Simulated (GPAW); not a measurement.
Here is a GPAW 26.7.0 calculation.

run.py

```python
from ase import Atoms
from ase.dft.bandgap import bandgap
from ase.io import write
from ase.units import GPa
from gpaw import GPAW, PW, setup_paths

setup_paths.insert(0, '.')

atoms = Atoms(['Zr', 'Ti', 'N', 'N'],
              cell=[[3.158743, 0.0, 0.0],
                    [0.0, 3.158743, 0.0],
                    [0.0, 0.0, 4.459663]],
              scaled_positions=[[0.0, 0.0, 0.0],
                                [0.5, 0.5, 0.5],
                                [0.5, 0.5, 0.0],
                                [0.0, 0.0, 0.5]],
              pbc=True)

calc = GPAW(mode=PW(600),
            xc='PBEsol',
            kpts={'size': (7, 7, 5), 'gamma': True},
            occupations={'name': 'fermi-dirac', 'width': 0.05},
            nbands=33,
            maxiter=120,
            txt='gpaw.txt')
atoms.calc = calc
energy = atoms.get_potential_energy()
forces = atoms.get_forces()
stress = atoms.get_stress()
calc.write('gs.gpw')
write('result.traj', atoms)
print(f'Energy: {energy:.6f} eV')
print('Forces (eV/A):')
print(forces.round(4))
print('Stress (GPa):', (stress / GPa).round(3))
print('Fermi level:', round(calc.get_fermi_level(), 4), 'eV')
print(f'Gap: {bandgap(calc)[0]:.4f} eV, direct: {bandgap(calc, direct=True)[0]:.4f} eV')
```

Potentials or basis: PAW data sets generated in the run's folder for this functional, pw.

Launch:

```bash
$ gpaw-setup -f PBEsol N Ti Zr
$ OMP_NUM_THREADS=1 python run.py
```

Problem. Predict the band gap on the k mesh.

Solution. None (metal or under the smearing width).

Problem. Predict the pressure.

Solution. -17.3 GPa.

Stress tensor (GPa, compression positive):
```
-16.54   0.00   0.00
  0.00 -16.54   0.00
  0.00   0.00 -18.77
```

Caveat: the cutoff is short for stress and forces, so pressures can be off by a GPa or more; so large a pressure means that the cell lies far from this level's equilibrium, or that cutoff or potentials fall short.

Run time: a run of the PBEsol single point behind this (4 atoms in its input) took 29 s of wall time on one thread of Intel Xeon Platinum 8488C (Sapphire Rapids). The host was shared with other jobs, which can slow a run.
